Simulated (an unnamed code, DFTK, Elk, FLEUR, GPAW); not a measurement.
## Equation of state of PbS under PBEsol

Symmetry: Fm-3m, No. 225, cubic system. Conventional cell: a = 5.931 Å, b = 5.931 Å, c = 5.931 Å, α = 90.00°, β = 90.00°, γ = 90.00°. Pb (site symmetry m-3m) is surrounded by 6 S at 2.97 Å. Around S (site symmetry m-3m) lie 6 Pb at 2.97 Å.

The cell was scaled at fixed shape and fractions and run with the unnamed code, all-electron LAPW, scalar-relativistic; PBEsol, k mesh 8 × 8 × 8 on the cell of 2 atoms, fermi-dirac occupations of 0.05 eV, no spin polarisation, no spin-orbit coupling. Energies are those that the program minimises, any entropy of the smearing included.

```csv
V (Å³/atom),energy over the lowest row (meV/atom)
24.5206,10.681
25.0423,?
25.5641,0.000
26.0858,0.894
26.6075,5.431
27.1292,13.253
27.6509,24.025
```

Problem. Fit the third-order Birch-Murnaghan form, give V0, B0 and B′, and predict the energy left open.

Solution. With y = (V0/V)^(2/3), E = E0 + (9 V0 B0/16) [(y - 1)³ B′ + (y - 1)² (6 - 4y)]. Least squares through the rows shown give V0 = 25.7008 Å³/atom, E0 = -0.140 meV, B0 = 59.15 GPa (1 eV/Å³ = 160.218 GPa) and B′ = 4.02, with a largest miss of 0.008 meV. At V = 25.0423 the form with these constants gives 3.113 meV; the run gave 3.127 meV an atom. Other set-ups at this level, from all their volumes (Å³/atom, GPa): DFTK, PseudoDojo SR PBEsol 0.4.1 standard (PBEsol): V0 25.722, B0 59.34; Elk, all-electron APW+lo, large basis: V0 25.720, B0 59.14; FLEUR, all-electron, FLAPW: V0 25.715, B0 59.15; GPAW, PAW data sets generated for this functional: V0 25.601, B0 58.9. Measured volume: 26.15 Å³/atom (pmc:7248792, doi:10.3390/molecules25092097), so the fit lies -1.7 % from it. Measured modulus: 51 GPa (arxiv:cond-mat/0210013), so the fit lies +16.0 % from it. The runs are for a static lattice.

Wall time of the runs with 2 atoms in the input: PBEsol equation of state in the unnamed code, 91 s on one thread. The hosts were shared with other jobs. The unnamed code was a development build.
